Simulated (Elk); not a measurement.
## MgO under changes of volume

One of the cells (10.016 Å³/atom); the others are scaled copies at fixed shape and fractional positions:

```xyz
2
Lattice="2.9380 0.0000 0.0000 -1.4690 2.5444 0.0000 0.0000 0.0000 2.6797" Properties=species:S:1:pos:R:3 pbc="T T T"
Mg    0.0000    0.0000    0.0000
O     0.0000    1.6963    1.3398
```

Measurements of this composition are mostly on another form, of space group No. 225.

* Program: Elk 11.2.3 (patched build)
* Functional: LDA
* Potentials or basis: APW+lo converged
* rgkmax: 10
* k mesh: 10 × 10 × 10
* Occupations: fermi-dirac, width 0.05 eV
* Spin: no spin polarisation

```csv
volume (Å³/atom),energy over the lowest point (meV/atom),gap on the mesh (eV)
9.415,0.00,3.43
9.615,2.85,3.26
9.816,9.44,3.11
10.016,19.38,2.95
10.216,?,?
10.417,47.98,2.67
10.617,66.06,2.54
```

Problem. What does the run at 10.216 Å³/atom give?

Solution. Energy over the lowest point 32.33 meV/atom; gap on the mesh 2.81 eV.

Worked out: A Birch-Murnaghan fit of order 3 (a polynomial in V^(-2/3)) to the other rows has its minimum at 9.37 Å³/atom, just outside them, with B0 = V·E''(V) = 158 GPa and B' = 4.0 at fixed shape and positions, which overstates the stiffness. It gives 32.28 meV/atom at 10.216 Å³/atom, against the run's 32.33. A straight line through the other rows of the gap, of slope -7.39 eV per unit of ln V, gives 2.82 eV, against the run's 2.81.

Energies are extrapolated to zero smearing.

A mesh can miss the band edges.

Run times: 7 timed runs behind this (LDA equation of state; inputs of 2 atoms) needed 2.5 to 2.9 min of wall time each (median 2.7 min), on 2 threads of Intel Xeon 6975P-C (Granite Rapids). Launch command: `OMP_NUM_THREADS=2 elk`. The hosts were shared, so the times are rough.
